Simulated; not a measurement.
Deforming MgRh

```
Mg Rh
1.0
     3.09920    0.00000    0.00000
     0.00000    3.09920    0.00000
     0.00000    0.00000    3.09920
Mg Rh
1 1
Direct
  0.00000 0.00000 0.00000
  0.50000 0.50000 0.50000
```

Atoms are numbered in the order listed.

The cell is COD entry 1539836, as deposited and not checked against the literature; nothing was relaxed.

Spin polarisation is left out, and whether a magnetic state lies lower isn't shown here.

Level of theory: DFT, PBE, all-electron LAPW, scalar-relativistic.

Sampling and basis: a Γ-centred 13×13×13 k mesh, Fermi–Dirac smearing of 0.05 eV, basis error target 0.25 meV/atom, no spin polarisation.

The unchanged cell is at 2.70 GPa, so energy changes include a term −P ΔV where the volume moves.

In a metal, stresses and small energies carry noise from the k mesh.

x, y and z are the Cartesian axes of the cell as listed; fractional coordinates follow a strain, and an engineering shear is twice the off-diagonal strain component.

With this change (x and y strained by -1 %, z held), what becomes of the energy and stress?

Energy change +8 meV/atom; stress change (xx, yy, zz, yz, xz, xy) 3.00, 3.00, 2.06, 0.00, 0.00, 0.00 GPa, compression positive.

With this change (z strained by -1.5 % at fixed volume), what becomes of the energy and stress?

Energy change +2 meV/atom; stress change (xx, yy, zz, yz, xz, xy) -0.69, -0.69, 1.49, 0.00, 0.00, 0.00 GPa, compression positive.

With this change (atom 1 (Mg) moved by (0.0289, 0.0289, 0.0289) Å), what becomes of the energy and stress and forces?

Energy change +4 meV/atom; stress change (xx, yy, zz, yz, xz, xy) 0.11, 0.11, 0.11, 0.08, 0.08, 0.08 GPa, compression positive; change of the force on Mg1 (-0.167, -0.167, -0.167) eV/Å.

What force constant does this one finite step give for Mg1 along its displacement (all its periodic images move with it)?

k = −ΔF·u/|u|² = 5.78 eV/Å², so the force pulls the atom back.

Cost: 4 timed runs behind this (inputs of 2 atoms) took 20 to 35 s of wall time each, on one thread of Intel Xeon 6975P-C (Granite Rapids), where recorded. Launch command of the longest: `dft run input.yaml --threads 1 --pin off --max-ram 2048MiB --backend cpu --events-out ev --progress --plain --runs-dir out`. Some hosts were shared with other jobs. The program was a development build.
